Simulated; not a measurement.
**ReSe2 under changes of volume**

One of the cells (20.683 Å³/atom); the others are scaled copies at fixed shape and fractional positions:

```xyz
12
Lattice="6.6065 0.0000 0.0000 -3.2505 5.8811 0.0000 -1.7332 -1.2021 6.3880" Properties=species:S:1:pos:R:3 pbc="T T T"
Re   -1.4743    3.4930    3.2304
Re    3.0970    1.1860    3.1576
Re    1.4531    3.4964    3.2342
Re    0.1697    1.1826    3.1537
Se   -3.2875    4.8131    1.8595
Se    4.9103   -0.1341    4.5284
Se   -3.3100    2.8169    4.9698
Se    4.9327    1.8621    1.4181
Se   -0.0416    2.8296    4.9647
Se    1.6643    1.8494    1.4232
Se    0.0158    4.8131    1.8595
Se    1.6070   -0.1341    4.5284
```

- Program: an electronic-structure code
- Functional: exchange-only PBE
- Potentials or basis: built-in PAW
- Cutoff: 420 eV (not typed: the program's choice for these potentials)
- k mesh: 5 × 5 × 4
- Occupations: fermi-dirac, width 0.05 eV
- Spin: no spin polarisation

```tsv
volume (Å³/atom)	energy over the lowest point (meV/atom)	pressure (GPa)	gap on the mesh (eV)	largest force (eV/Å)
19.442	373.64	36.7	0.78	6.177
19.856	285.28	31.9	0.77	5.520
20.269	208.73	27.5	0.76	4.911
20.683	142.89	23.6	0.74	4.348
21.096	?	?	?	?
21.510	39.38	16.7	0.72	3.345
21.924	0.00	13.8	0.71	2.901
```

Q: What does the run at 21.096 Å³/atom give?

A: Energy over the lowest point 86.74 meV/atom; pressure 20.0 GPa; gap on the mesh 0.73 eV; largest force 3.827 eV/Å.

Worked out: A Birch-Murnaghan fit of order 3 (a polynomial in V^(-2/3)) to the other rows has no minimum within the range. It gives 86.78 meV/atom at 21.096 Å³/atom, against the run's 86.74, and -dE/dV = 20.0 GPa, against 20.0. A straight line through the other rows of the gap, of slope -0.603 eV per unit of ln V, gives 0.73 eV, against the run's 0.73.

Energies are extrapolated to zero smearing.

Caveats: odd divisions of the mesh miss points on the zone boundary, where band edges often lie, so the gap on the mesh can be too wide; spin-orbit coupling is left out, which moves the levels of the heavy elements; the PAW data sets come from PBE, with cores solved anew for the run's functional, which leaves a small shift of forces and pressure; forces of over 1 eV/Å show positions far from the minimum, so gaps and moduli don't describe the material at rest.

A mesh can miss the band edges.

Run times: 7 timed runs behind this (inputs of 12 atoms) needed 40 to 78 s of wall time each (median 46 s), on 2 threads of Arm Neoverse V1. Launch command: `dft run input.yaml --threads 2 --pin off --max-ram 5120MiB --backend cpu --events-out ev --progress --plain --runs-dir out`. The hosts were shared, and the program was a development build.
